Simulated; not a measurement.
Crystal: SnO.

```
Sn O
1.0
     3.81370    0.00000    0.00000
     0.00000    3.81370    0.00000
     0.00000    0.00000    4.88691
Sn O
2 2
Direct
  0.50000 0.00000 0.76463
  0.00000 0.50000 0.23537
  0.00000 0.00000 0.00000
  0.50000 0.50000 0.00000
```

The cell is a database's computed one.

Base run:

```yaml
Program: an electronic-structure code
Functional: PBEsol
Potentials_or_basis: all-electron LAPW, scalar-relativistic
Cutoff: 318 eV
Density_cutoff: 1273 eV
Basis_error_allowed: 0.002 eV/atom
k_mesh: 7 × 7 × 6
Occupations: fermi-dirac, width 0.05 eV
Spin: no spin polarisation
```

Its results: band gap on the k mesh 0.36 eV, indirect (least direct gap 1.99 eV); pressure -0.6 GPa; largest force 0.071 eV/Å.

After a change of settings the same cell gave: band gap on the k mesh 0.46 eV, indirect (least direct gap 2.01 eV); pressure -3.3 GPa; largest force 0.236 eV/Å. Which change was it?
A. functional from PBEsol to PBE
B. functional from PBEsol to LDA
C. functional from PBEsol to PBE; basis error allowed from 0.002 eV/atom to 0.001 eV/atom
D. functional from PBEsol to r2SCAN

B.

LDA binds more tightly than PBEsol, so the same cell stands under less pressure.

Caveats: spin-orbit coupling is left out, which moves the levels of the heavy elements; the mesh misses the band edges, which the band path finds closer together.

Not every run made on this cell is shown here.

Time and hardware: 6 timed runs behind this (inputs of 4 atoms) needed 10 to 25 s of wall time each (median 21 s), on 2 threads of various Arm Neoverse and Intel Xeon processors. Among them: PBE single point, 17 s; PBEsol band structure, 20 s; PBE band structure, 23 s; r2SCAN band structure, 25 s. The times give a sense of scale, and aren't a controlled comparison. The hosts were shared with other jobs. The program was a development build.
